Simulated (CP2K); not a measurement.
MgSe under changes of volume

One of the cells (26.170 Å³/atom); the others are scaled copies at fixed shape and fractional positions:

```
Se Mg
1.0
     4.19870    0.00000    0.00000
     2.09935    3.63618    0.00000
     2.09935    1.21206    3.42822
Se Mg
1 1
Direct
  0.75000 0.75000 0.75000
  0.00000 0.00000 0.00000
```

The cell comes from a database or a generator and needn't be the stable form of this composition.

| Quantity | Value |
| --- | --- |
| Program | CP2K 2026.2 |
| Functional | LDA |
| Potentials or basis | GTH_POTENTIALS Se GTH-PADE-q6, Mg GTH-PADE-q10; TZVP-MOLOPT-PBE-GTH basis |
| Density cutoff | 19048 eV |
| k mesh | 8 × 8 × 8 |
| Occupations | fermi-dirac, width 0.01 eV |
| Spin | no spin polarisation |

| volume (Å³/atom) | energy over the lowest point (meV/atom) | pressure (GPa) | gap on the mesh (eV) |
| --- | --- | --- | --- |
| 24.600 | 10.39 | 2.8 | 2.51 |
| 25.123 | 3.32 | 1.6 | 2.41 |
| 25.646 | 0.00 | 0.5 | 2.32 |
| 26.170 | 0.03 | -0.5 | 2.24 |
| 26.693 | 3.09 | -1.4 | 2.16 |
| 27.216 | ? | ? | ? |
| 27.740 | 17.23 | -2.9 | 2.00 |

**Question.** What does the run at 27.216 Å³/atom give?

**Answer.** Energy over the lowest point 8.88 meV/atom; pressure -2.2 GPa; gap on the mesh 2.08 eV.

Worked out: A Birch-Murnaghan fit of order 3 (a polynomial in V^(-2/3)) to the other rows has its minimum at 25.90 Å³/atom with B0 = V·E''(V) = 49 GPa and B' = 4.0. It gives 8.91 meV/atom at 27.216 Å³/atom, against the run's 8.88, and -dE/dV = -2.2 GPa, against -2.2. A straight line through the other rows of the gap, of slope -4.2 eV per unit of ln V (its deformation potential), gives 2.08 eV, against the run's 2.08.

Energies are extrapolated to zero smearing.

Caveats: the basis of atomic orbitals isn't converged, which shifts pressures, moduli and gaps.

Spin-orbit coupling on Se is left out.

Timing: 7 timed runs behind this (LDA single point; inputs of 2 atoms) took 22 to 30 s of wall time each (median 26 s), on 2 threads of AMD EPYC 7R43 (Zen 3). Launch command: `OMP_NUM_THREADS=2 cp2k.psmp -i mgse_eos.inp -o mgse_eos.out`. The hosts were shared, so the times are rough.
